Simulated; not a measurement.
# Substitutions in Tl

Computed with an electronic-structure code, DFT PBE+D3(BJ), scalar-relativistic, plane waves, PAW. (420 eV cutoff, 14×14×14 k-mesh, Gaussian smearing of 0.10 eV, no spin polarisation)

The relaxed crystal:

```
Tl
1.0
     0.00000    2.44827    2.44827
     2.44827    0.00000    2.44827
     2.44827    2.44827    0.00000
Tl
1
Direct
  0.00000 0.00000 0.00000
```

Each substitution replaces an element on all its sites; cell and atoms are then relaxed within the symmetry of the start. The crystals needn't be the stable forms of their compositions. Mesh and smearing follow each crystal's size and gap, and all runs are without spin polarisation.

Energies of formation count from the elements' standard states in the same functional (gases as molecules, bromine and mercury as crystals, carbon as graphite, phosphorus as black phosphorus), at zero temperature and without zero-point motion.

Spin-orbit coupling is left out, which matters for the bands and energies of heavy elements.

Task: Rank these by volume per atom, smallest first.
A. Tl (the start)
B. Na (Tl→Na)
C. Pb (Tl→Pb)
D. Ga (Tl→Ga)
E. Cu (Tl→Cu)
F. Ag (Tl→Ag)

Result: E (11.31 Å³), F (16.90 Å³), D (18.02 Å³), A (29.35 Å³), C (30.54 Å³), B (34.09 Å³).

Task: Rank them by formation energy in this structure, most negative first. Some lie within 10 meV/atom of each other, which is a tie at this accuracy.
A. Ag (Tl→Ag)
B. Ga (Tl→Ga)
C. Cu (Tl→Cu)
D. Tl (the start)
E. Pb (Tl→Pb)
F. Na (Tl→Na)

Result: F (-0.002 eV/atom), C (0.000 eV/atom), A (0.000 eV/atom), E (0.000 eV/atom), B (0.003 eV/atom), D (0.017 eV/atom).

Cost: 8 of the runs behind this (PBE+D3(BJ) cell relaxation) took 3.1 to 19 s of wall time each (median 10 s), on 1 to 4 threads of various Arm Neoverse and Intel Xeon processors (where recorded). Launch command of the longest: `dft run input.yaml --threads 1 --pin off --max-ram 1331MiB --backend cpu --events-out ev --progress --plain --runs-dir out`. Some hosts were shared with other jobs. The program was a development build.
